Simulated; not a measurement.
**How fast does Al move in V?**

Theory: DFT PBE, scalar-relativistic, plane waves, PAW. (420 eV cutoff, 4×4×4 k-mesh, shifted by half a step, Gaussian smearing of 0.10 eV, no spin polarisation)

Host crystal, relaxed:

```cif
data_structure
_symmetry_space_group_name_H-M 'P 1'
_symmetry_Int_Tables_number 1
_cell_length_a 2.5956
_cell_length_b 2.5956
_cell_length_c 2.5956
_cell_angle_alpha 109.471
_cell_angle_beta 109.471
_cell_angle_gamma 109.471
_cell_volume 13.46
loop_
_atom_site_label
_atom_site_type_symbol
_atom_site_fract_x
_atom_site_fract_y
_atom_site_fract_z
_atom_site_occupancy
V1 V 0.00000 0.00000 0.00000 1
```

In a supercell of 16 host sites, Al trades places with a neighbouring V vacancy, moving 2.39 Å. Climbing-image nudged elastic band at fixed cell; the order of the saddle wasn't checked, and the small cell leaves errors of about a tenth of an eV.

```
image path (Å) E − E(0) (eV)
    0      0.00          0.000
    1      0.40          0.229
    2      0.80          0.640
    3      1.20          0.830
    4      1.60          0.640
    5      2.00          0.229
    6      2.39          0.000
```

**Question.** What are the barriers forward and back, and what attempt frequency does the shape suggest?

**Answer.** Forward 0.83 eV, back 0.83 eV, the ends being level. For a sinusoidal profile E_b sin²(πx/l), with the Al atom alone moving, ν = (1/l)√(E_b/2m) = 5.1×10¹² s⁻¹, within an order of magnitude of the customary 10¹³ s⁻¹; a true prefactor needs the vibrations at the minimum and at the saddle.

**Question.** With ν = 10¹³ s⁻¹, how often does the exchange happen at 300, 600 and 1000 K once atom and vacancy are neighbours, taking the host as solid throughout? Does that give the diffusivity?

**Answer.** k = ν exp(−E_b/k_BT):
```
T (K) k (1/s) wait (s)
  300     0.11       8.9
  600  1.1×10⁶  9.4×10⁻⁷
 1000  6.5×10⁸  1.5×10⁻⁹
```

No. The atom can jump only when a vacancy is beside it, so where vacancies are thermal the activation energy of diffusion adds the vacancy's formation energy less any binding to Al; where doping, quenching or off-stoichiometry fixes their number, it doesn't. And repeated exchanges only swap the two back and forth: Al gets on when the vacancy moves round it by other jumps, which the correlation factor counts. An error of 0.1 eV in the barrier changes k by a factor of 48 at 300 K and 3.2 at 1000 K.

Cost: 1 run of about 28 core-minutes, on Intel Xeon Processor @ 2.70GHz (shared hosts).